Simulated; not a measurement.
This script for a projected density of states of NaHO, space group Pm with the program's Python interface holds a mistake.

The script, `naho.py`:
```python
'''Projected density of states of NaHO.'''

from dataclasses import dataclass

import dft as az
import numpy as np


@dataclass(frozen=True)
class Options:
    kgrid: tuple[int, ...] = (6, 6, 4)
    scf_tol: float = 1e-10
    occupations: str = 'fixed'
    n_empty: int = 18


settings = Options()

lattice = az.Lattice.of(
    [3.380496, 0.0, 0.0],
    [0.0, 3.643134, 0.0],
    [-0.998945, 0.0, 5.560175],
)
sites = [
    ('Na', [0.916468, 0.0, 0.691016]),
    ('Na', [0.102188, 0.5, 0.26593]),
    ('H', [0.545479, 0.0, 0.111116]),
    ('H', [0.523113, 0.5, 0.621759]),
    ('O', [0.619424, 0.0, 0.285267]),
    ('O', [0.350634, 0.5, 0.742239]),
]
crystal = az.Crystal(lattice=lattice)
for symbol, position in sites:
    crystal = crystal.atom(symbol, position)

calc = (
    crystal.calculation()
    .kpoints(*settings.kgrid)
    .scf(tolerance=settings.scf_tol)
    .functional(az.Functional.LDA)
    .basis(17 * az.Ha)
    .occupations(settings.occupations)  # whole-number filling, right only where there is a gap
    .scf(extra_bands=settings.n_empty)
    .density_of_states(projected=True, energy_step=0.05)
)
planned = calc.session().plan(threads=1)
facts = planned.describe()
print('plan:', facts['n_bands'], 'bands,', len(facts['kpoints_frac']), 'k-points, plane waves', facts['n_pw_range'], 'grid', facts['fft_dense'])
done = planned.execute()
rep = done.report()

dos = done.density_of_states()
energy = np.asarray(dos.energies_ev) - dos.fermi_ev
curves = {}
for site in done.projected_density_of_states().sites:
    for shell in site.shells:
        weight = sum(np.sum(curve.g_bin_mean_per_ev, axis=0) for curve in shell.curves)
        name = f'{site.species} {shell.label}'
        curves[name] = curves.get(name, 0) + weight

step = energy[1] - energy[0]
windows = [(-6, -3), (-3, 0), (0, 6)]
print('states by shell in windows of E - E_F (eV):', windows)
for name, g in curves.items():
    print(f'{name:8s}', ' '.join(f'{step * g[(energy >= a) & (energy < b)].sum():8.3f}' for a, b in windows))
filled = (energy < 0) & (energy > -6)
for name, g in curves.items():
    if g[filled].sum() * step > 0.5:
        print(f'centre of {name}: {np.average(energy[filled], weights=g[filled]):.2f} eV')
```

```console
$ python naho.py
plan: 34 bands, 56 k-points, plane waves [1524, 1562] grid [24, 27, 40]
Traceback (most recent call last):
  File "naho.py", line 50, in <module>
    rep = done.report()
TypeError: 'dict' object is not callable
$ echo $?
1
```

Find the fault and give the corrected script.

The fault: report is a dict, not a method. Mended:

```diff
--- before
+++ after
@@ -49,3 +49,3 @@
 done = planned.execute()
-rep = done.report()
+rep = done.report
```

After the fix:

```console
$ python naho.py
plan: 34 bands, 56 k-points, plane waves [1524, 1562] grid [24, 27, 40]
states by shell in windows of E - E_F (eV): [(-6, -3), (-3, 0), (0, 6)]
Na 2S       0.002    0.004    0.006
Na 3S       0.112    0.296    0.714
Na 2P       0.007    0.012    0.004
H 1S        0.569    0.016    0.241
O 2S        0.448    0.027    0.174
O 2P        2.814    7.509    0.217
centre of H 1S: -4.19 eV
centre of O 2P: -1.68 eV
```

Notes:
- Semilocal gaps usually lie well under measured ones.
- Under fixed occupations the level called the Fermi level is the highest filled one on the SCF mesh; off the mesh a filled band can lie a little above it.
- The crystal has a gap of about 2.68 eV on the mesh; bins of finite width blur the band edges.
- This cell is a computed structure, which may not be the phase found in nature.
- Curves are summed over the cell's atoms. Only shells that the potentials hold have channels, so projections don't add up to the total, least of all where a shell is missing (p of most metals); heights and places of peaks move with the mesh.
- The density of states is complete only as far up as bands were computed.
- A band centre counts only the states inside the window taken.
- It ran for 12 s on 1 thread of Arm Neoverse V2, with other jobs on the host, peak memory 0.45 GiB.
